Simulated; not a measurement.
Calculated Ge-73 NMR of the central transition for GeS₂F₁₂

Cell: a computed structure from the Materials Project (it need not be an observed phase), taken as it stands.

Space group Pnnm (No. 58); a = 7.4448, b = 9.4913, c = 6.0352 Å.

| site | Wyckoff | site symmetry | x | y | z |
| --- | --- | --- | --- | --- | --- |
| Ge | 2d | ..2/m | 0.5000 | 0.0000 | 0.0000 |
| S | 4g | ..m | 0.5694 | 0.2429 | 0.5000 |
| F7 | 8h | 1 | 0.3658 | 0.9152 | 0.2114 |
| F13 | 8h | 1 | 0.9715 | 0.8480 | 0.8105 |
| F21 | 4g | ..m | 0.6505 | 0.8506 | 0.0000 |
| F25 | 4g | ..m | 0.6192 | 0.8254 | 0.5000 |

One atom of each set is listed.

Method: Kohn–Sham DFT, r2SCAN, plane waves and PAW, scalar-relativistic, 500 eV cutoff, Γ-centred 3×3×4 k-points, Fermi–Dirac smearing 0.02 eV.

Ge-73 has I = 9/2 and Q = -196.0 mb (Pyykkö 2018); at 7.05 T its Larmor frequency is ν₀ = 10.5 MHz. Only the quadrupole interaction is simulated: positions count from each site's isotropic chemical shift, and shift anisotropy, dipolar and J coupling are left out, though they dominate static lines narrower than about 10 kHz.

Question: Simulate the second-order pattern (static powder, Gaussian broadening 0.1 kHz) of site Ge (6 F at 1.81 Å).

Answer: The calculation gives C_Q = -2.83 MHz and η = 0.02, so ν_Q = 0.118 MHz and the centre of gravity lies at -101 ppm (-1.06 kHz).

(offset (kHz), height): (-3.949, 0), (-3.787, 0), (-3.624, 24), (-3.462, 100), (-3.300, 62), (-3.138, 46), (-2.976, 39), (-2.814, 34), (-2.652, 31), (-2.490, 29), (-2.328, 27), (-2.166, 26), (-2.004, 25), (-1.842, 24), (-1.680, 24), (-1.518, 23), (-1.356, 22), (-1.194, 22), (-1.032, 22), (-0.870, 22), (-0.708, 21), (-0.546, 21), (-0.384, 22), (-0.222, 21), (-0.060, 21), (0.102, 17), (0.264, 17), (0.426, 18), (0.588, 18), (0.750, 19), (0.912, 20), (1.074, 22), (1.236, 24), (1.398, 26), (1.560, 31), (1.722, 40), (1.884, 71), (2.046, 30), (2.208, 0), (2.370, 0)

Timing: the run behind this (30 atoms in its input) took 3.6 min of wall time on one thread of Arm Neoverse V1. Launch command: `dft run input.yaml --threads 1 --pin off --max-ram 2560MiB --backend cpu --events-out ev --progress --plain --runs-dir out`. The host was shared, and the program was a development build.
